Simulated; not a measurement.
A run of the program is set up as follows.

input.yaml

```yaml
crystal:
  lattice:
    - [0.0, 3.08, 3.08]
    - [3.08, 0.0, 3.08]
    - [3.08, 3.08, 0.0]
  atoms:
    - { symbol: Te, position: [0.5, 0.5, 0.5] }
    - { symbol: In, position: [0.0, 0.0, 0.0] }
kpoints:
  mp_grid: { grid: [8, 8, 8] }
scf:
  occupations: { method: fermi_dirac, width: 0.05 }
hamiltonian:
  xc: blyp
  dispersion: d4
  pseudopotentials: { kind: all_electron, lapw: { basis_error: 0.001 } }
output:
  forces: true
  stress: true
relax:
  f_tol: 0.02
  max_steps: 60
  cell: {}
```

Potentials or basis: all-electron LAPW, scalar-relativistic.

Command:

```sh
$ dft run input.yaml --threads 1 --pin off --max-ram 3072MiB --backend cpu --events-out ev --progress --plain --runs-dir out
```

(1) Estimate the relaxed cell.

(2) What does it give for the space group after relaxing (to 0.05 Å)?

(3) Estimate the relaxed volume.

Answers

(1) a = 4.436 Å, b = 4.436 Å, c = 4.436 Å, α = 60.00°, β = 60.00°, γ = 60.00°.

(2) Fm-3m (No. 225).

(3) 30.85 Å³/atom.

Cost: the BLYP+D4 cell relaxation behind this (2 atoms in its input) took 29 s (wall time) on one thread of Arm Neoverse V2, with a peak memory of 0.33 GiB. The host was shared with other jobs. The program was a development build.
